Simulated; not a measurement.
Runs of the program on MnCoGe. The structure is hexagonal, space group P6_3/mmc (No. 194). Conventional cell: a = 4.091 Å, b = 4.091 Å, c = 5.144 Å, α = 90.00°, β = 90.00°, γ = 120.00°. Around Ge (site symmetry -6m2) lie 5 Co at 2.36 to 2.57 Å and 6 Mn at 2.69 Å. Around Co (site symmetry -6m2) lie 5 Ge at 2.36 to 2.57 Å and 6 Mn at 2.69 Å. Mn (site symmetry -3m) has 2 Mn at 2.57 Å and 6 Ge at 2.69 Å and 6 Co at 2.69 Å as nearest neighbours. The cell is a database's computed one.

| fixed moment (μB) | pressure (GPa) | moment (μB) |
| --- | --- | --- |
| 15.0 | 34.4 | 15.00 |
| 6.0 | -9.9 | 6.00 |
| 12.0 | (a) | 12.00 |
| 18.0 | 58.9 | 18.00 |
| 3.0 | -12.5 | 3.00 |

Alike in all rows: task single point; level PBEsol; potentials or basis built-in PAW; spin collinear, ferromagnetic start; cell as given; k mesh 6 × 6 × 5; cutoff (eV) 420; smearing fermi-dirac 0.05 eV.

Question: Fill in the values left out.

Answer: (a) 15.0.

Caveats: the total moment is fixed, so each spin has its own Fermi level; the PAW data sets come from PBE, with cores solved anew for the run's functional, which leaves a small shift of forces and pressure; the thresholds are loose for stress; the pressure on the cell as given is tens of GPa (some runs); the starting moments weren't kept (some runs).

Run times: 5 timed runs behind this (PBEsol single point; inputs of 6 atoms) took 7.7 to 13 s of wall time each (median 11 s), on 2 threads of Arm Neoverse V1. Launch command: `dft run input.yaml --threads 2 --pin off --max-ram 5632MiB --backend cpu --events-out ev --progress --plain --runs-dir out`. The hosts were shared, and the program was a development build.
